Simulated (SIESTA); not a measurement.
Input of a SIESTA 5.4.2 run:

ScCu2O2.fdf

```
SystemName                      ScCu2O2
SystemLabel                     ScCu2O2
NumberOfSpecies                 3
NumberOfAtoms                   5
%block ChemicalSpeciesLabel
  1  29 Cu
  2   8 O
  3  21 Sc
%endblock ChemicalSpeciesLabel

UseStructFile                   true

%block kgrid.MonkhorstPack
   10   0   0  0.0
    0  10   0  0.0
    0   0   1  0.0
%endblock kgrid.MonkhorstPack
XC.Functional                   GGA
XC.Authors                      PBE
PAO.BasisSize                   DZP
PAO.EnergyShift                 0.003 Ry
Mesh.Cutoff                     800 Ry
OccupationFunction              FD
ElectronicTemperature           0.05 eV
Slab.DipoleCorrection           vacuum
MaxSCFIterations                120
SCF.MustConverge                false
SCF.Mixer.Method                Pulay
SCF.Mixer.Weight                0.25
SCF.Mixer.History               8
SCF.DM.Tolerance                5.0e-05
SCF.H.Tolerance                 1.0e-03 eV
WriteForces                     true
Charge.Mulliken                 end
%block PAO.Basis
  Cu 5
  n=3 0 2
    2.369 0.000
  n=4 0 2
    7.268 0.000
  n=3 1 2
    2.657 0.000
  n=4 1 1
    7.268
  n=3 2 2
    4.927 0.000
  Sc 5
  n=3 0 2
    3.326 0.000
  n=4 0 2
    9.168 0.000
  n=3 1 2
    3.797 0.000
  n=4 1 1
    9.168
  n=3 2 2
    7.010 0.000
%endblock PAO.Basis
```

Contents of ScCu2O2.STRUCT_IN:

```
   3.2154979710     0.0000000000     0.0000000000
  -1.6077489855     2.7847029287     0.0000000000
   0.0000000000     0.0000000000    20.6963300000
5
1  29    0.6666666667     0.3333333333     0.3623830892
2   8    0.6666666667     0.3333333333     0.4492468833
3  21    0.0000000000     0.0000000000     0.5000000000
2   8    0.3333333333     0.6666666667     0.5507531167
1  29    0.3333333333     0.6666666667     0.6376169108
```

Potentials or basis: PseudoDojo 0.4 standard (PBE files), DZP (energy shift 0.003 Ry; two zetas on semicore shells).

Run with:

```bash
$ siesta < ScCu2O2.fdf > ScCu2O2.out 2>&1
```

(1) Estimate the band gap on the k mesh.

(2) Predict the largest force.

## Answers

(1) none (metal or under the smearing width).

(2) 1.558 eV/Å.

Caveat: the basis of atomic orbitals isn't converged, which shifts pressures, moduli and gaps; an odd number of electrons without spin polarisation forces a metal; a magnetic or distorted state may lie lower; the run has no spin polarisation; semilocal functionals often make such compounds metallic where correlation or magnetic order opens a gap, which also shifts bond lengths.

The PBE single point behind this (5 atoms in its input) took 1.9 min (wall time) on one thread of Arm Neoverse V2. The host was shared with other jobs, which can slow a run.
